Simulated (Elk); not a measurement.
# NaH (Fm-3m): loss function against momentum transfer

```yaml
crystal:
  lattice:
    - [0.00000, 2.44000, 2.44000]
    - [2.44000, 0.00000, 2.44000]
    - [2.44000, 2.44000, 0.00000]
  atoms:
    - { symbol: Na, position: [0.00000, 0.00000, 0.00000] }
    - { symbol: H, position: [0.50000, 0.50000, 0.50000] }
```

The conventional cell has a = 4.880 Å, b = 4.880 Å, c = 4.880 Å, α = 90.00°, β = 90.00°, γ = 90.00°. Around Na (atom 1) lie 6 H at 2.44 Å. H (atom 2) has 6 Na at 2.44 Å as nearest neighbours.

Level of theory, where no other is named: PBEsol, all-electron APW+lo in Elk 11.2.3 with local patches, scalar-relativistic. k mesh 8×8×8, line width of 0.136 eV, RKmax 7.5. Cell and positions are as listed in the database, not relaxed. The structure is one entry of a database and needn't be the stable phase.

Random-phase approximation with local fields up to 2.2 bohr⁻¹ and an energy cutoff (emaxrf) of 31 eV, q along [110], window to 20 eV, curves smoothed by a further Gaussian of 0.3 eV.

**Question.** Where does the highest loss peak inside the window lie at each momentum transfer?

**Answer.** 

```csv
q (Å⁻¹),peak (eV),height
0.455,11.96,1.28
0.910,14.78,1.05
1.366,16.04,0.71
```

The highest peak can change from one feature to another as q grows.

**Question.** Tabulate −Im 1/ε(q, E).

**Answer.** 

| E (eV) | q = 0.46 | q = 0.91 | q = 1.37 |
| --- | --- | --- | --- |
| 0.6 | 0.001 | 0.001 | 0.001 |
| 1.0 | 0.002 | 0.001 | 0.001 |
| 1.4 | 0.002 | 0.002 | 0.001 |
| 1.8 | 0.003 | 0.002 | 0.002 |
| 2.2 | 0.004 | 0.003 | 0.002 |
| 2.6 | 0.005 | 0.004 | 0.003 |
| 3.0 | 0.006 | 0.005 | 0.004 |
| 3.4 | 0.008 | 0.006 | 0.005 |
| 3.8 | 0.011 | 0.009 | 0.008 |
| 4.2 | 0.015 | 0.013 | 0.015 |
| 4.6 | 0.030 | 0.022 | 0.039 |
| 5.0 | 0.064 | 0.050 | 0.086 |
| 5.4 | 0.112 | 0.100 | 0.124 |
| 5.8 | 0.170 | 0.150 | 0.151 |
| 6.2 | 0.235 | 0.198 | 0.212 |
| 6.6 | 0.296 | 0.248 | 0.265 |
| 7.0 | 0.368 | 0.285 | 0.252 |
| 7.4 | 0.451 | 0.334 | 0.237 |
| 7.8 | 0.545 | 0.373 | 0.258 |
| 8.2 | 0.697 | 0.483 | 0.308 |
| 8.6 | 0.911 | 0.608 | 0.375 |
| 9.0 | 0.985 | 0.582 | 0.373 |
| 9.4 | 0.913 | 0.604 | 0.316 |
| 9.8 | 1.075 | 0.716 | 0.349 |
| 10.2 | 1.202 | 0.766 | 0.435 |
| 10.6 | 1.182 | 0.672 | 0.433 |
| 11.0 | 1.159 | 0.601 | 0.422 |
| 11.4 | 1.154 | 0.530 | 0.395 |
| 11.8 | 1.269 | 0.612 | 0.359 |
| 12.2 | 1.252 | 0.749 | 0.310 |
| 12.6 | 1.129 | 0.784 | 0.251 |
| 13.0 | 0.936 | 0.841 | 0.250 |
| 13.4 | 0.813 | 0.873 | 0.392 |
| 13.8 | 0.819 | 0.808 | 0.583 |
| 14.2 | 0.800 | 0.868 | 0.654 |
| 14.6 | 0.767 | 1.030 | 0.523 |
| 15.0 | 0.675 | 1.019 | 0.387 |
| 15.4 | 0.539 | 0.807 | 0.464 |
| 15.8 | 0.430 | 0.655 | 0.668 |
| 16.2 | 0.337 | 0.639 | 0.692 |
| 16.6 | 0.287 | 0.555 | 0.562 |
| 17.0 | 0.271 | 0.421 | 0.448 |
| 17.4 | 0.227 | 0.321 | 0.455 |
| 17.8 | 0.178 | 0.271 | 0.498 |
| 18.2 | 0.151 | 0.261 | 0.473 |
| 18.6 | 0.132 | 0.255 | 0.427 |
| 19.0 | 0.140 | 0.265 | 0.394 |
| 19.4 | 0.147 | 0.224 | 0.380 |
| 19.8 | 0.138 | 0.182 | 0.416 |

Caveats: semilocal gaps are low, and what follows the gap (onsets, screening, light masses) shifts with it; this read-out of Elk was held against a second program or published values on a few crystals only; spectra summed at the mesh points alone; local fields cut at few waves; the k mesh is coarse, so small wiggles aren't features, and a higher peak can lie above the window.

Time and hardware: 3 timed runs behind this (inputs of 2 atoms) took 28 to 29 s of wall time each, on one thread of Arm Neoverse V1. Launch command: `OMP_NUM_THREADS=1 elk`. The hosts were shared, so the times are rough.
